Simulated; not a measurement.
# AlRh under changes of volume

One of the cells (13.196 Å³/atom); the others are scaled copies at fixed shape and fractional positions:

```xyz
2
Lattice="2.9773 0.0000 0.0000 0.0000 2.9773 0.0000 0.0000 0.0000 2.9773" Properties=species:S:1:pos:R:3 pbc="T T T"
Rh    1.4887    1.4887    1.4887
Al    0.0000    0.0000    0.0000
```

The cell comes from a database or a generator and needn't be the stable form of this composition.

| Quantity | Value |
| --- | --- |
| Program | unnamed code |
| Functional | PBE |
| Potentials or basis | built-in PAW |
| Cutoff | 420 eV (not typed: the program's choice for these potentials) |
| k mesh | 9 × 9 × 9 |
| Occupations | fermi-dirac, width 0.05 eV |
| Spin | no spin polarisation |

| volume (Å³/atom) | energy over the lowest point (meV/atom) | pressure (GPa) |
| --- | --- | --- |
| 12.404 | 64.38 | 20.3 |
| 12.668 | 35.78 | 14.6 |
| 12.932 | 16.14 | 9.4 |
| 13.196 | 4.49 | 4.8 |
| 13.460 | 0.00 | 0.7 |
| 13.724 | ? | ? |
| 13.988 | 9.68 | -6.3 |

What does the run at 13.724 Å³/atom give?

Energy over the lowest point 1.94 meV/atom; pressure -3.0 GPa.

Worked out: A Birch-Murnaghan fit of order 3 (a polynomial in V^(-2/3)) to the other rows has its minimum at 13.51 Å³/atom with B0 = V·E''(V) = 196 GPa and B' = 4.6. It gives 1.96 meV/atom at 13.724 Å³/atom, against the run's 1.94, and -dE/dV = -3.0 GPa, against -3.0.

Energies are extrapolated to zero smearing.

Cost: 7 timed runs behind this (PBE single point; inputs of 2 atoms) took 0.52 to 0.76 s of wall time each (median 0.59 s), on 2 threads of Arm Neoverse V1. Launch command: `dft run input.yaml --threads 2 --pin off --max-ram 5120MiB --backend cpu --events-out ev --progress --plain --runs-dir out`. The hosts were shared, so the times are rough. The program was a development build.
